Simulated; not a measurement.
InGaAs₂ (P-4m2) from a database of computed structures, relaxed with r2SCAN. The symmetry is P-4m2 (No. 115, tetragonal); conventional cell a = 4.156 Å, c = 5.914 Å, 25.54 Å³ an atom. In has 4 As at 2.62 Å; Ga has 4 As at 2.48 Å; As has 2 Ga at 2.48 Å and 2 In at 2.62 Å.

```cif
data_structure
_symmetry_space_group_name_H-M 'P-4m2'
_symmetry_Int_Tables_number 115
_cell_length_a 4.1560
_cell_length_b 4.1560
_cell_length_c 5.9135
_cell_angle_alpha 90.000
_cell_angle_beta 90.000
_cell_angle_gamma 90.000
_cell_volume 102.14
loop_
_atom_site_label
_atom_site_type_symbol
_atom_site_symmetry_multiplicity
_atom_site_Wyckoff_symbol
_atom_site_fract_x
_atom_site_fract_y
_atom_site_fract_z
_atom_site_occupancy
In1 In 1 d 0.00000 0.00000 0.50000 1
Ga1 Ga 1 b 0.50000 0.50000 0.00000 1
As1 As 2 g 0.50000 0.00000 0.76993 1
```

3 runs of a PAW code on this cell differ in the functional (and in the settings that go with it). Levels are in eV from each run's valence top; v1 is the last filled band, c1 the first empty one.

Run A, mean stress +0.2 GPa (compression positive):
```tsv
point	v2	v1	c1	c2
Γ	0.00	0.00	0.66	2.15
X	-1.56	-0.92	2.83	3.93
M	-2.68	-2.50	2.06	2.06
Z	-1.31	-1.31	2.60	2.68
```

Run B, mean stress -2.2 GPa (compression positive):
```tsv
point	v2	v1	c1	c2
Γ	-0.18	0.00	0.00	1.47
X	-1.45	-0.85	1.94	2.97
M	-2.48	-2.31	1.37	1.37
Z	-1.22	-1.22	1.79	1.91
```

Run C, mean stress 0.0 GPa (compression positive):
```tsv
point	v2	v1	c1	c2
Γ	0.00	0.00	0.30	1.85
X	-1.50	-0.86	2.37	3.50
M	-2.56	-2.37	1.77	1.77
Z	-1.24	-1.24	2.18	2.30
```

**Question.** Match the runs to LDA, r2SCAN, HSE06.

**Answer.** A is HSE06, B is LDA, C is r2SCAN. In order of the gap: LDA 0, r2SCAN 0.30, HSE06 0.66 eV.

The values are computed, spin-unpolarised, and not measurements.

Spin-orbit coupling is left out, which matters wherever the heavy atoms make up the band edges.

The stress of a hybrid is loosely converged in these runs.

The meshes of the hybrids are coarse, so their gaps aren't converged to the digits shown.

Cost: 6 timed runs behind this (inputs of 4 atoms) took 6.3 s to 2.2 min of wall time each (median 16 s), on 2 threads of Arm Neoverse V1. Among them: LDA single point, 6.3 s; r2SCAN single point, 15 s; r2SCAN relaxation, 53 s; HSE06 single point, 2.2 min. Launch command: `dft run input.yaml --threads 2 --pin off --max-ram 2211MiB --backend cpu --events-out ev --progress --plain --runs-dir out`. This isn't a like-for-like benchmark. The hosts were shared with other jobs. The program was a development build.
